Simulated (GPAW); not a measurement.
Crystal: Mn3Si.

```
CELL_PARAMETERS angstrom
0.00000 2.86100 2.86100
2.86100 0.00000 2.86100
2.86100 2.86100 0.00000
ATOMIC_POSITIONS crystal
Mn 0.75000 0.75000 0.75000
Mn 0.25000 0.25000 0.25000
Mn 0.50000 0.50000 0.50000
Si 0.00000 0.00000 0.00000
```

Alike in all runs: program GPAW 26.7.0; functional PBE; potentials or basis GPAW PAW data sets (gpaw-data 1.2.1); cutoff 600 eV; basis pw; k mesh 8 × 8 × 8; occupations fermi-dirac, width 0.05 eV.

The same cell was started in several ways:

```tsv
start	free energy over the lowest (meV/atom)	net moment (μB)	site or absolute moments (μB)	gap
collinear spin, ferromagnetic start of up to 7 μB; fixed moment 15	2851.8	15.00	Mn +4.25, +4.38; Si +0.39	-
collinear spin, ferromagnetic start of up to 8 μB; fixed moment 0	42.0	0.00	Mn -1.36, +2.62; Si +0.06	-
collinear spin, ferromagnetic start of up to 4 μB; fixed moment 9	452.6	9.00	Mn +2.89, +2.84; Si -0.06	-
collinear spin, ferromagnetic start of up to 4 μB; fixed moment 6	167.9	6.00	Mn +2.05, +1.79; Si -0.06	-
collinear spin, ferromagnetic start of up to 5 μB; fixed moment 3	0.0	3.00	Mn +0.54, +1.85; Si -0.01	-
collinear spin, ferromagnetic start of up to 4 μB; fixed moment 12	1158.3	12.00	Mn +3.57, +3.83; Si +0.07	-
```

All polarised runs hold their moment fixed, so the table maps the energy against it. A still lower state may exist.

Caveats: the total moment is fixed, so each spin has its own Fermi level.

Run times: 6 timed runs behind this (PBE single point; inputs of 4 atoms) needed 99 s to 3.6 min of wall time each (median 2.6 min), on one thread of Arm Neoverse V2. The hosts were shared with other jobs, which can slow a run.
